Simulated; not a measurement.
AgI:

```xyz
2
Lattice="0.0000 3.2365 3.2365 3.2365 0.0000 3.2365 3.2365 3.2365 0.0000" Properties=species:S:1:pos:R:3 pbc="T T T"
I     4.8548    4.8548    4.8548
Ag    0.0000    0.0000    0.0000
```

Measurements of this composition are mostly on another form, of space group No. 229.

Base run:

| Item | Value |
| --- | --- |
| Program | unnamed code |
| Functional | r2SCAN |
| Potentials or basis | all-electron LAPW, scalar-relativistic |
| Cutoff | 251 eV (chosen from the basis error) |
| Basis error allowed | 0.001 eV/atom |
| k mesh | 7 × 7 × 7 |
| Occupations | fermi-dirac, width 0.05 eV |
| Spin | no spin polarisation |

Its results: band gap on the k mesh 1.83 eV, direct; pressure 1.6 GPa.

Question: After a change of settings the same cell gave: band gap on the k mesh 1.20 eV, direct; pressure -0.3 GPa. Which change was it?
A. functional from r2SCAN to PBEsol
B. functional from r2SCAN to LDA
C. functional from r2SCAN to PBE

Answer: A.

r2SCAN gives the wider gap, since meta-GGAs in the generalised Kohn-Sham scheme recover part of the derivative discontinuity.

Caveats: spin-orbit coupling is left out, which moves the levels of the heavy elements.

Wall times with 2 atoms in the input: LDA band structure, 19 s; PBEsol band structure, 20 s; PBE band structure, 21 s; r2SCAN band structure, 25 s. They ran on one thread of Intel Xeon at 2.7 GHz. Each time covers all that its run computed. The hosts were shared, so the times are rough. The program was a development build.
